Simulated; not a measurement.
Straining Hf2N

These are results of an electronic-structure code, DFT PBE, scalar-relativistic, plane waves, PAW, not measurements. Run with 420 eV cutoff, 8×8×12 k-mesh, Gaussian smearing of 0.10 eV, no spin polarisation.

Reference structure (relaxed):

```
CELL_PARAMETERS angstrom
5.35173 0.00000 0.00000
0.00000 5.35173 0.00000
0.00000 0.00000 3.26194
ATOMIC_POSITIONS crystal
Hf 0.29530 0.29530 0.00000
Hf 0.70470 0.70470 0.00000
Hf 0.79530 0.20470 0.50000
Hf 0.20470 0.79530 0.50000
N 0.00000 0.00000 0.00000
N 0.50000 0.50000 0.50000
```

Deformation: biaxial strain in the a-b plane, with the length and tilt of c and the atoms relaxed, all within the symmetry that the strain leaves. Energies are extrapolated to zero smearing.

Spin–orbit coupling is left out, which can shift energies with elements as heavy as these.

| strain (%) | ΔE (meV/atom) | a (Å) | b (Å) | c (Å) |
| --- | --- | --- | --- | --- |
| -3.0 | 38.1 | 5.191 | 5.191 | 3.320 |
| -2.0 | 16.6 | 5.245 | 5.245 | 3.299 |
| -1.0 | 4.0 | 5.298 | 5.298 | 3.280 |
| +0.0 | 0.0 | 5.352 | 5.352 | 3.262 |
| +1.0 | 3.8 | 5.405 | 5.405 | 3.246 |
| +2.0 | 14.9 | 5.459 | 5.459 | 3.230 |
| +3.0 | 32.4 | 5.512 | 5.512 | 3.216 |

Question: What stiffness (1/V) d²E/dε² at zero strain does a cubic fit over all points give?

Answer: A cubic fit gives (1/V) d²E/dε² = 806 GPa at zero strain (twice the biaxial modulus).

Question: How does the free axis c answer a small strain?

Answer: Between the innermost points its strain is -0.53 times the applied one.

Wall-clock times with 6 atoms in the input, where recorded: PBE single point, 42 s on one thread of Arm Neoverse V1; PBE cell relaxation (6 runs), 2.8 to 5.5 min each on one thread of Intel Xeon at 2.7 GHz. Launch command: `dft run input.yaml --threads 1 --pin off --max-ram 2560MiB --backend cpu --events-out ev --progress --plain --runs-dir out`. Each time covers all that its run computed. The hosts were shared, so the times are rough. The program was a development build.
